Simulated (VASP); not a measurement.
Set up this calculation in VASP 6.6.1, as the native input.

* Task: relaxation of cell and atoms
* Functional: PBEsol
* Potentials or basis: VASP PAW PBE potentials, release 64 (Ti_sv, Al, C)
* Cutoff: 600 eV
* k mesh: 5 × 5 × 5
* Occupations: fermi-dirac, width 0.05 eV
* Spin: no spin polarisation
* Target pressure: 5 GPa
* Further INCAR settings: ALGO = Normal; EDIFF = 1e-07; IBRION = 2; EDIFFG = -0.01; NSW = 40; ISIF = 3
* Target pressure: 5 GPa

The structure of Ti3AlC lies in POSCAR:

```
Ti3AlC
1.0
    4.1699373300      0.0000000000      0.0000000000
    0.0000000000      4.1699373300      0.0000000000
    0.0000000000      0.0000000000      4.1699373300
Ti Al C
3 1 1
Direct
    0.0000000000      0.5000000000      0.5000000000
    0.5000000000      0.0000000000      0.5000000000
    0.5000000000      0.5000000000      0.0000000000
    0.0000000000      0.0000000000      0.0000000000
    0.5000000000      0.5000000000      0.5000000000
```

The cell comes from a database or a generator and needn't be the stable form of this composition.

One way to write it, as run:

INCAR

```
SYSTEM = Ti3AlC
  PREC = Accurate
  ENCUT = 600
  EDIFF = 1E-7
  ISMEAR = -1
  SIGMA = 0.05
  LREAL = .FALSE.
  LASPH = .TRUE.
  NELM = 80
  ALGO = Normal
  ISIF = 3
  LWAVE = .FALSE.
  LCHARG = .FALSE.
  GGA = PS
  IBRION = 2
  NSW = 40
  EDIFFG = -0.01
  PSTRESS = 50
```

KPOINTS

```
regular mesh
0
G
  5 5 5
  0 0 0
```

Potentials or basis: VASP PAW PBE potentials, release 64 (Ti_sv, Al, C).

The run is started by

```sh
$ cat potpaw_PBE.64/Ti_sv/POTCAR potpaw_PBE.64/Al/POTCAR potpaw_PBE.64/C/POTCAR > POTCAR
$ mpirun -np 1 vasp_std > vasp.out
```

Results of the run:

```json
{
  "Relaxed volume": "13.81 Å³/atom",
  "Relaxed cell": "a = 4.102 Å, b = 4.102 Å, c = 4.102 Å, α = 90.00°, β = 90.00°, γ = 90.00°",
  "Space group after relaxing (to 0.05 Å)": "Pm-3m (No. 221)",
  "Energy change on relaxing (the enthalpy is what falls)": "+2.9 meV/atom",
  "Ionic steps": "3",
  "Pressure after relaxing": "4.9 GPa",
  "Band gap on the k mesh": "none (metal or under the smearing width)"
}
```

Caveat: the cell is relaxed towards a set pressure, so the enthalpy falls and the energy may rise; the PAW data sets were made with another functional, which shifts forces and pressure a little.

It took 2.5 min on 1 thread of Intel(R) Xeon(R) Platinum 8259CL CPU @ 2.50GHz (Skylake/Cascade Lake), on a shared host, peak memory 0.22 GiB.
